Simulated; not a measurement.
(100) slab cut from the bulk of WO$_{2}$, P4_2/mnm (No. 136); the slab's formula is WO2:

```xyz
15
Lattice="2.6697 0.0000 0.0000 0.0000 4.9552 0.0000 0.0000 0.0000 27.0875" Properties=species:S:1:pos:R:3 pbc="T T T"
O     1.3349    1.0886    7.5000
W     0.0000    0.0000    8.5886
O     1.3349    3.8666    9.6771
O     0.0000    1.3890    9.9776
W     1.3349    2.4776   11.0661
O     0.0000    3.5661   12.1547
O     1.3349    1.0886   12.4552
W     0.0000    0.0000   13.5437
O     1.3349    3.8666   14.6323
O     0.0000    1.3890   14.9327
W     1.3349    2.4776   16.0213
O     0.0000    3.5661   17.1099
O     1.3349    1.0886   17.4103
W     0.0000    0.0000   18.4989
O     1.3349    3.8666   19.5875
```

Theory: DFT PBEsol, scalar-relativistic, plane waves, PAW. Settings: cutoff 420 eV, Γ-centred mesh 13×7×1 on the computed 15-atom cell, Gaussian smearing of 0.10 eV; no spin polarisation. A dipole correction removes the field between periodic images along c.

**Question.** What forces act on the atoms?

**Answer.**
```json
{"atom": "O1", "Fx (eV/Å)": "0.000", "Fy (eV/Å)": "-2.522", "Fz (eV/Å)": "1.662"}
{"atom": "W2", "Fx (eV/Å)": "0.000", "Fy (eV/Å)": "4.536", "Fz (eV/Å)": "-0.964"}
{"atom": "O3", "Fx (eV/Å)": "0.000", "Fy (eV/Å)": "-0.794", "Fz (eV/Å)": "0.043"}
{"atom": "O4", "Fx (eV/Å)": "0.000", "Fy (eV/Å)": "-1.111", "Fz (eV/Å)": "-0.584"}
{"atom": "W5", "Fx (eV/Å)": "0.000", "Fy (eV/Å)": "-0.053", "Fz (eV/Å)": "-0.188"}
{"atom": "O6", "Fx (eV/Å)": "0.000", "Fy (eV/Å)": "0.003", "Fz (eV/Å)": "-0.008"}
{"atom": "O7", "Fx (eV/Å)": "0.000", "Fy (eV/Å)": "-0.018", "Fz (eV/Å)": "-0.009"}
{"atom": "W8", "Fx (eV/Å)": "0.000", "Fy (eV/Å)": "0.000", "Fz (eV/Å)": "0.000"}
{"atom": "O9", "Fx (eV/Å)": "0.000", "Fy (eV/Å)": "0.018", "Fz (eV/Å)": "0.009"}
{"atom": "O10", "Fx (eV/Å)": "0.000", "Fy (eV/Å)": "-0.003", "Fz (eV/Å)": "0.008"}
{"atom": "W11", "Fx (eV/Å)": "0.000", "Fy (eV/Å)": "0.053", "Fz (eV/Å)": "0.188"}
{"atom": "O12", "Fx (eV/Å)": "0.000", "Fy (eV/Å)": "1.111", "Fz (eV/Å)": "0.584"}
{"atom": "O13", "Fx (eV/Å)": "0.000", "Fy (eV/Å)": "0.794", "Fz (eV/Å)": "-0.043"}
{"atom": "W14", "Fx (eV/Å)": "0.000", "Fy (eV/Å)": "-4.536", "Fz (eV/Å)": "0.964"}
{"atom": "O15", "Fx (eV/Å)": "0.000", "Fy (eV/Å)": "2.522", "Fz (eV/Å)": "-1.662"}
```

Spin–orbit coupling is left out, which can shift energies with elements as heavy as these. Spin polarisation was left out, and a magnetic state may lie lower.

Cost: 1 run of about 2.3 core-minutes, on Intel Xeon Platinum 8488C (Sapphire Rapids) (shared hosts).